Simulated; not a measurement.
## K$_{2}$PdCl$_{4}$: what symmetry allows forces and stress to be

```
CELL_PARAMETERS angstrom
6.94236 0.00000 0.00000
0.00000 6.94236 0.00000
0.00000 0.00000 4.10463
ATOMIC_POSITIONS crystal
K 0.00000 0.50000 0.49893
K 0.50000 0.00000 0.49893
Pd 0.00000 0.00000 0.96494
Cl 0.24246 0.23801 0.00930
Cl 0.76199 0.24246 0.00930
Cl 0.75754 0.76199 0.00930
Cl 0.23801 0.75754 0.00930
```

All numbers below come from DFT PBEsol, scalar-relativistic, plane waves, PAW.

Settings: cutoff 420 eV, Γ-centred mesh 4×4×8 on the computed 7-atom cell, Gaussian smearing of 0.02 eV; no spin polarisation.

This distorted cell has space group P4, with 4 operations.

Q: Without a calculation: in which directions can each atom feel a force?

A: A force must be left unchanged by every operation that keeps its atom in place, so it lies in the space that those operations leave fixed. Atoms that the group maps onto each other feel forces of one size.
| atom | site symmetry | operations at the site | equivalent to atom | allowed force (Cartesian) |
| --- | --- | --- | --- | --- |
| K1 | 2.. | 2 | 1 | along (0.00, 0.00, 1.00) |
| K2 | 2.. | 2 | 1 | along (0.00, 0.00, 1.00) |
| Pd3 | 4.. | 4 | 3 | along (0.00, 0.00, 1.00) |
| Cl4 | 1 | 1 | 4 | any direction |
| Cl5 | 1 | 1 | 4 | any direction |
| Cl6 | 1 | 1 | 4 | any direction |
| Cl7 | 1 | 1 | 4 | any direction |

That leaves 5 independent force components of 21, tied by 1 condition that the forces sum to zero, so 4 remain. A relaxation in this cell that keeps the symmetry moves the atoms in these directions alone.

Q: And the stress tensor?

A: It must be invariant under the point group, which leaves 2 independent components: yz, xz, xy vanish; xx = yy.

Q: Do the computed values obey this?

A: Yes. Forces (eV/Å):
```
K1   0.000  0.000  0.064
K2   0.000  0.000  0.064
Pd3  0.000  0.000  0.891
Cl4 -0.530 -0.490 -0.255
Cl5  0.490 -0.530 -0.255
Cl6  0.530  0.490 -0.255
Cl7 -0.490  0.530 -0.255
```

Stress (GPa, compression positive, xx yy zz yz xz xy): -2.21 -2.21 -0.14 0.00 0.00 0.00. The program imposes the same operations on density, forces and stress, so this confirms the analysis and is no independent test of the calculation.

Timing: the PBEsol single point behind this (7 atoms in its input) took 12 s of wall time on one thread (processor not recorded). Launch command: `dft run input.yaml --threads 1 --pin off --max-ram 2560MiB --backend cpu --events-out ev --progress --plain --runs-dir out`. The program was a development build.
